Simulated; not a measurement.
# Varying the input for Y₂C

The reference input for the program (plane-wave DFT with PAW):

```yaml
crystal:
  lattice:
    - [1.8101330064, 1.0450807785, 6.1169218509]
    - [-1.8101330064, 1.0450807785, 6.1169218509]
    - [0.0, -2.090161557, 6.1169218509]
  atoms:
    - { symbol: "Y", position: [0.73974582, 0.73974582, 0.73974582] }
    - { symbol: "Y", position: [0.26025418, 0.26025418, 0.26025418] }
    - { symbol: C, position: [0.0, 0.0, 0.0] }
basis:
  ecutwfc: 420
kpoints:
  mp_grid: { grid: [6, 6, 6] }
hamiltonian:
  xc: pbe
scf:
  occupations: { method: gaussian, width: 0.1 }
output:
  forces: true
  stress: true
  eigenvalues: true
```

Command:

```bash
dft run input.yaml --threads 1 --pin off --max-ram 1331MiB --backend cpu --events-out ev --progress --plain --runs-dir out
```

The run converges in 7 SCF iterations on 32 irreducible k-points: pressure -0.06 GPa, largest force 0.089 eV/Å, no gap.

These settings were drawn at random to show what each does; none of the numbers is a converged property of the crystal. Each trial's input is given as a difference from the reference's; energies are extrapolated to zero smearing where there is one, and pressure is positive in compression. Charged cells sit in a uniform background, and their pressures hang on that convention.

Trial 1 (atoms moved):

```diff
 crystal:
   atoms:
-    - { symbol: "Y", position: [0.73974582, 0.73974582, 0.73974582] }
-    - { symbol: "Y", position: [0.26025418, 0.26025418, 0.26025418] }
-    - { symbol: C, position: [0.0, 0.0, 0.0] }
+    - { symbol: "Y", position: [0.7424762463, 0.7741721614, 0.7038028739] }
+    - { symbol: "Y", position: [0.2968223164, 0.258869564, 0.2504583512] }
+    - { symbol: C, position: [0.0096219781, -0.0224959143, 0.0280648956] }
 basis:
-  ecutwfc: 420
+  ecutwfc: "30 Ry"
+  ecutrho_ratio: 12
 kpoints:
-  mp_grid: { grid: [6, 6, 6] }
+  mp_grid: { grid: [3, 3, 3], shift: [0.25, 0.25, 0.25] }
 scf:
-  occupations: { method: gaussian, width: 0.1 }
+  occupations: { method: fermi_dirac, width: "1000 K" }
+  n_extra_bands: 5
```

The run converges in 7 SCF iterations on 27 irreducible k-points: energy 62.1 meV per atom above the reference, pressure 3.66 GPa, largest force 1.740 eV/Å, no gap. It warns that the cutoff lies under the recommended one, 420 eV for these potentials.

Trial 2:

```diff
 basis:
-  ecutwfc: 420
+  ecutwfc: "16 Ha"
```

The run converges in 7 SCF iterations on 32 irreducible k-points: energy 0.43 meV per atom below the reference, pressure -0.06 GPa, largest force 0.089 eV/Å, no gap.

Trial 3 (volume scaled):

```diff
 crystal:
   lattice:
-    - [1.8101330064, 1.0450807785, 6.1169218509]
-    - [-1.8101330064, 1.0450807785, 6.1169218509]
-    - [0.0, -2.090161557, 6.1169218509]
+    - [1.7856687506, 1.0309563338, 6.0342506106]
+    - [-1.7856687506, 1.0309563338, 6.0342506106]
+    - [0.0, -2.0619126677, 6.0342506106]
   atoms:
-    - { symbol: "Y", position: [0.73974582, 0.73974582, 0.73974582] }
-    - { symbol: "Y", position: [0.26025418, 0.26025418, 0.26025418] }
+    - { symbol: "Y", position: [0.73974582, 0.73974582, 0.73974582], spin: -4.0 }
+    - { symbol: "Y", position: [0.26025418, 0.26025418, 0.26025418], spin: -4.0 }
 basis:
+  ecutrho_ratio: 8
 kpoints:
-  mp_grid: { grid: [6, 6, 6] }
+  mp_grid: { kspacing: 1.2 }
 hamiltonian:
-  xc: pbe
+  xc: rpbe
 scf:
-  occupations: { method: gaussian, width: 0.1 }
+  occupations: { method: fermi_dirac, width: 0.19 }
+  lower_state_search: standard
+  mixing: { preconditioner: kerker }
+  max_iter: 30
+  convergence: { dr2_threshold: "1e-11 eV" }
 output:
+  populations: true
+magnetization:
+  spin_polarized: true
```

The run converges in 14 SCF iterations on 4 irreducible k-points: pressure 0.71 GPa, largest force 0.128 eV/Å, no gap, cell moment -1.16 μB. It warns that an atom started with the most moment that its open shells hold, not with the one typed. Forces of RPBE on these PAW sets can be off by 10 %.

Trial 4:

```diff
 basis:
-  ecutwfc: 420
+  ecutwfc: 620
 kpoints:
-  mp_grid: { grid: [6, 6, 6] }
+  mp_grid: { kspacing: 0.92 }
 scf:
-  occupations: { method: gaussian, width: 0.1 }
+  occupations: { method: gaussian, width: 0.014 }
+  convergence: { dr2_threshold: "1e-10 eV" }
```

The run converges in 11 SCF iterations on 6 irreducible k-points: energy 2.25 meV per atom above the reference, pressure -0.54 GPa, largest force 0.121 eV/Å, no gap.

Trial 5:

```diff
 output:
-  stress: true
+  stress: false
+magnetization:
+  spin_polarized: true
+  initial_magnetization: 3.0
+  spin_locking: { lock_magnetization: hard }
```

The run converges in 11 SCF iterations on 32 irreducible k-points: energy 438 meV per atom above the reference, largest force 0.645 eV/Å, no gap, cell moment 3.00 μB.

Trial 6:

```diff
 crystal:
   lattice:
-    - [1.8101330064, 1.0450807785, 6.1169218509]
-    - [-1.8101330064, 1.0450807785, 6.1169218509]
-    - [0.0, -2.090161557, 6.1169218509]
+    - [1.7879769424, 0.9722002239, 6.0520685876]
+    - [-1.8555185666, 0.9623582883, 6.0737371562]
+    - [-0.0422941784, -2.3890709353, 6.1405566671]
 basis:
-  ecutwfc: 420
+  ecutwfc: 260
 kpoints:
-  mp_grid: { grid: [6, 6, 6] }
+  mp_grid: { grid: [7, 2, 1], shift: [0.25, 0.25, 0.25] }
 scf:
-  occupations: { method: gaussian, width: 0.1 }
+  occupations: { method: fermi_dirac, width: 0.01 }
+  algorithm: density_mixing
+  max_iter: 2
+  convergence: { accept_max_iter: true }
```

It warns that the printed bands weren't solved further after the SCF; that the cutoff lies under the recommended one, 420 eV for these potentials. The run stops unconverged after 2 SCF iterations (the limit was accepted, so it prints numbers of an unconverged density).

Next try, with these keys changed back:

```diff
 scf:
-  max_iter: 2
-  convergence: { accept_max_iter: true }
+  max_iter: 50
```

The run converges in 7 SCF iterations on 14 irreducible k-points: energy 189 meV per atom above the reference, pressure -3.98 GPa, largest force 0.257 eV/Å, no gap. It warns that the cutoff lies under the recommended one, 420 eV for these potentials.

Trial 7:

```diff
 kpoints:
-  mp_grid: { grid: [6, 6, 6] }
+  mp_grid: { grid: [3, 3, 3] }
 hamiltonian:
-  xc: pbe
+  xc: blyp
+  hubbard: { sites: [{ species: "Y", l: d, u: 8.6, j: 0.6 }] }
+  dispersion: d3bj
 scf:
-  occupations: { method: gaussian, width: 0.1 }
+  occupations: { method: cold, width: 0.037 }
 output:
+  dos: { projected: true }
```

The run converges in 13 SCF iterations on 6 irreducible k-points: pressure 7.69 GPa, largest force 1.034 eV/Å, gap on the sampled k-points 1.39 eV (the reference is a metal, so it comes from the sampling or the changed settings). Under a U the state reached may not be the lowest. Forces of BLYP on these PAW sets can be off by 10 %.

Trial 8:

```diff
 basis:
-  ecutwfc: 420
+  ecutwfc: high
 hamiltonian:
+  dispersion: d3bjatm
 scf:
+  algorithm: all
+  max_iter: 53
```

The program refuses the input:

```text
Error: YAML parse error: error: line 11 column 12: expected `<number> [<unit>]`, got `high`
```

Next try, with these keys changed back:

```diff
 basis:
-  ecutwfc: high
+  ecutwfc: 420
```

The program refuses the input:

```text
Error: YAML parse error: error: line 19 column 14: unknown variant `all`, expected one of auto, density_mixing, direct_min
```

Next try, with these keys changed back:

```diff
 scf:
-  algorithm: all
```

The run converges in 7 SCF iterations on 32 irreducible k-points: pressure -1.83 GPa, largest force 0.097 eV/Å, no gap.

Trial 9:

```diff
 scf:
-  occupations: { method: gaussian, width: 0.1 }
+  occupations: { method: tetrahedron_uncorrected }
```

The run converges in 7 SCF iterations on 32 irreducible k-points: energy 5.88 meV per atom above the reference, pressure 0.00 GPa, largest force 0.091 eV/Å, no gap. It warns that the printed bands weren't solved further after the SCF.

Trial 10:

```diff
+total_charge: -0.5
 basis:
-  ecutwfc: 420
+  ecutwfc: "41 Ry"
 scf:
-  occupations: { method: gaussian, width: 0.1 }
+  occupations: { method: fermi_dirac, width: "600 K" }
+  n_extra_bands: 3
```

The run converges in 8 SCF iterations on 32 irreducible k-points: pressure -6.81 GPa (with the neutralising background of the charged cell), largest force 0.124 eV/Å, no gap.

Trial 11:

```diff
 kpoints:
-  mp_grid: { grid: [6, 6, 6] }
+  mp_grid: { grid: [3, 3, 3] }
 hamiltonian:
-  xc: pbe
+  xc: lda
 scf:
-  occupations: { method: gaussian, width: 0.1 }
+  occupations: { method: tetrahedron_uncorrected }
+  convergence: { dr2_threshold: "1e-2 eV" }
+  self_checks: high
```

The run converges in 6 SCF iterations on 6 irreducible k-points: pressure -4.91 GPa, largest force 0.278 eV/Å, no gap. It warns that the printed bands weren't solved further after the SCF; that the SCF threshold is loose for the forces; that the SCF threshold is loose for the stress.

Trial 12:

```diff
 basis:
-  ecutwfc: 420
+  ecutwfc: 200
+  ecutrho_ratio: 10
```

The run converges in 7 SCF iterations on 32 irreducible k-points: energy 912 meV per atom above the reference, pressure 0.65 GPa (unreliable at so low a cutoff), largest force 0.165 eV/Å (unreliable too), no gap. It warns that the cutoff lies under the recommended one, 420 eV for these potentials.

Time and hardware: 14 of the runs behind this (inputs of 3 atoms; 1 unconverged or failed) lasted 0.97 to 6.7 s of wall time each (median 2.6 s), on one thread (processor not recorded). For example: LDA single point, 1.3 s; PBE single point (9 runs), 1.2 to 6.7 s each; PBE+D3(BJ)+ATM single point, 2.6 s; BLYP+D3(BJ)+U single point, 3 s; RPBE single point, 3.3 s. This isn't a like-for-like benchmark. The program was a development build.
